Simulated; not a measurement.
**Band structure of ThN**

```
CELL_PARAMETERS angstrom
0.00000 2.57500 2.57500
2.57500 0.00000 2.57500
2.57500 2.57500 0.00000
ATOMIC_POSITIONS crystal
Th 0.50000 0.50000 0.50000
N 0.00000 0.00000 0.00000
```

Atoms are numbered in the order listed.

The cell is COD entry 1538279, as deposited and not checked against the literature; nothing was relaxed.

No spin–orbit coupling, which matters for the heavy atoms here.

The calculation used DFT, PBE, all-electron LAPW, scalar-relativistic.

Settings: a Γ-centred 10×10×10 k mesh, Fermi–Dirac smearing of 0.03 eV, basis error target 0.5 meV/atom, no spin polarisation.

Points in fractions of the reciprocal vectors of this cell: Γ (0, 0, 0), X (0.5, 0, 0.5), U (0.625, 0.25, 0.625), K (0.375, 0.375, 0.75), L (0.5, 0.5, 0.5), W (0.5, 0.25, 0.75). The path joins them by straight lines in the order Γ–X–U–K–Γ–L–W–X; legs that retrace an earlier one aren't tabulated. Energies are in eV from the Fermi level.

Question: Metal or insulator at this level of theory?

Answer: No gap opens: metallic or semimetallic.

Question: Tabulate bands 24 to 29, counted from the lowest band of the run, along the path.

Answer: 
```json
{"k (1/Å)": "0.00", "point": "Γ", "band 24": "-2.75", "band 25": "-2.75", "band 26": "0.93", "band 27": "1.08", "band 28": "1.08", "band 29": "1.08"}
{"k (1/Å)": "0.31", "point": "", "band 24": "-2.73", "band 25": "-2.73", "band 26": "-0.28", "band 27": "1.58", "band 28": "1.58", "band 29": "2.16"}
{"k (1/Å)": "0.61", "point": "", "band 24": "-2.55", "band 25": "-2.55", "band 26": "-1.38", "band 27": "2.39", "band 28": "2.39", "band 29": "2.48"}
{"k (1/Å)": "0.92", "point": "", "band 24": "-2.22", "band 25": "-2.22", "band 26": "-2.10", "band 27": "2.51", "band 28": "2.53", "band 29": "2.83"}
{"k (1/Å)": "1.22", "point": "X", "band 24": "-2.06", "band 25": "-2.06", "band 26": "-1.18", "band 27": "2.44", "band 28": "2.60", "band 29": "2.98"}
{"k (1/Å)": "1.33", "point": "", "band 24": "-2.13", "band 25": "-1.99", "band 26": "-1.21", "band 27": "2.43", "band 28": "2.56", "band 29": "2.97"}
{"k (1/Å)": "1.44", "point": "", "band 24": "-2.34", "band 25": "-1.71", "band 26": "-1.30", "band 27": "2.39", "band 28": "2.46", "band 29": "2.94"}
{"k (1/Å)": "1.54", "point": "", "band 24": "-2.64", "band 25": "-1.44", "band 26": "-1.22", "band 27": "2.27", "band 28": "2.31", "band 29": "2.89"}
{"k (1/Å)": "1.65", "point": "U", "band 24": "-3.00", "band 25": "-1.62", "band 26": "-0.57", "band 27": "2.00", "band 28": "2.22", "band 29": "2.85"}
{"k (1/Å)": "1.84", "point": "", "band 24": "-2.77", "band 25": "-1.86", "band 26": "-0.05", "band 27": "1.45", "band 28": "2.42", "band 29": "2.79"}
{"k (1/Å)": "2.02", "point": "", "band 24": "-2.35", "band 25": "-2.23", "band 26": "0.66", "band 27": "0.71", "band 28": "2.61", "band 29": "2.68"}
{"k (1/Å)": "2.21", "point": "", "band 24": "-2.77", "band 25": "-1.86", "band 26": "-0.05", "band 27": "1.45", "band 28": "2.42", "band 29": "2.79"}
{"k (1/Å)": "2.40", "point": "K", "band 24": "-3.00", "band 25": "-1.62", "band 26": "-0.57", "band 27": "2.00", "band 28": "2.22", "band 29": "2.85"}
{"k (1/Å)": "2.72", "point": "", "band 24": "-3.90", "band 25": "-2.27", "band 26": "0.93", "band 27": "1.60", "band 28": "1.86", "band 29": "2.79"}
{"k (1/Å)": "3.05", "point": "", "band 24": "-4.02", "band 25": "-2.69", "band 26": "0.06", "band 27": "1.47", "band 28": "2.32", "band 29": "2.94"}
{"k (1/Å)": "3.37", "point": "", "band 24": "-3.31", "band 25": "-2.76", "band 26": "0.00", "band 27": "1.18", "band 28": "1.64", "band 29": "2.39"}
{"k (1/Å)": "3.69", "point": "Γ", "band 24": "-2.75", "band 25": "-2.75", "band 26": "0.93", "band 27": "1.08", "band 28": "1.08", "band 29": "1.08"}
{"k (1/Å)": "3.96", "point": "", "band 24": "-3.04", "band 25": "-3.04", "band 26": "0.18", "band 27": "1.26", "band 28": "1.26", "band 29": "2.19"}
{"k (1/Å)": "4.22", "point": "", "band 24": "-3.62", "band 25": "-3.62", "band 26": "0.19", "band 27": "1.68", "band 28": "1.68", "band 29": "3.07"}
{"k (1/Å)": "4.48", "point": "", "band 24": "-4.10", "band 25": "-4.10", "band 26": "0.96", "band 27": "2.04", "band 28": "2.04", "band 29": "3.43"}
{"k (1/Å)": "4.75", "point": "L", "band 24": "-4.28", "band 25": "-4.28", "band 26": "1.67", "band 27": "2.17", "band 28": "2.17", "band 29": "3.44"}
{"k (1/Å)": "4.96", "point": "", "band 24": "-4.09", "band 25": "-3.90", "band 26": "1.52", "band 27": "1.87", "band 28": "2.19", "band 29": "3.01"}
{"k (1/Å)": "5.18", "point": "", "band 24": "-3.36", "band 25": "-3.05", "band 26": "1.08", "band 27": "1.26", "band 28": "2.36", "band 29": "2.75"}
{"k (1/Å)": "5.40", "point": "", "band 24": "-2.35", "band 25": "-2.23", "band 26": "0.66", "band 27": "0.71", "band 28": "2.61", "band 29": "2.68"}
{"k (1/Å)": "5.61", "point": "W", "band 24": "-1.91", "band 25": "-1.91", "band 26": "0.50", "band 27": "0.50", "band 28": "2.73", "band 29": "2.73"}
{"k (1/Å)": "5.76", "point": "", "band 24": "-2.14", "band 25": "-1.64", "band 26": "-0.42", "band 27": "1.38", "band 28": "2.64", "band 29": "2.83"}
{"k (1/Å)": "5.92", "point": "", "band 24": "-2.31", "band 25": "-1.41", "band 26": "-1.23", "band 27": "2.04", "band 28": "2.57", "band 29": "2.91"}
{"k (1/Å)": "6.07", "point": "", "band 24": "-2.37", "band 25": "-1.80", "band 26": "-1.24", "band 27": "2.39", "band 28": "2.56", "band 29": "2.96"}
{"k (1/Å)": "6.22", "point": "X", "band 24": "-2.06", "band 25": "-2.06", "band 26": "-1.18", "band 27": "2.44", "band 28": "2.60", "band 29": "2.98"}
```

Time and hardware: the run behind this (2 atoms in its input) took 25 s (wall time) on one thread (processor not recorded). The program was a development build.
